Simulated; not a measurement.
## Property card for CaGe2

Level of theory: DFT r2SCAN, scalar-relativistic, plane waves, PAW.

Settings: cutoff 500 eV, Γ-centred mesh 12×12×4 on the computed 6-atom cell, Gaussian smearing of 0.10 eV; no spin polarisation.

The structure is relaxed at this level of theory with its symmetry kept. Whether it is the stable form of this composition wasn't checked.

The structure is hexagonal, space group P6_3mc (No. 186). The conventional cell has a = 3.999 Å, b = 3.999 Å, c = 10.158 Å, α = 90.00°, β = 90.00°, γ = 120.00°. Around Ca (site symmetry 3m) lie 7 Ge at 2.99 to 3.17 Å. Around Ge (site symmetry 3m) lie 3 Ge at 2.54 Å. Ge (site symmetry 3m) has 3 Ge at 2.54 Å as nearest neighbours.

| Item | Value |
| --- | --- |
| Volume per atom | 23.45 Å³ |
| Formation energy from the elements' standard states (uncorrected) | -0.556 eV/atom |
| Generalised Kohn–Sham band gap | none (metal) |
| Density of states at the Fermi level | 0.32 states/eV per cell |
| Bader charges (e) | Ca (2 in the cell) 1.38, Ge (2 in the cell) -0.81, Ge (2 in the cell) -0.57 |

Cost: 1 run of about 5.6 core-minutes, on Arm Neoverse V2 (shared hosts).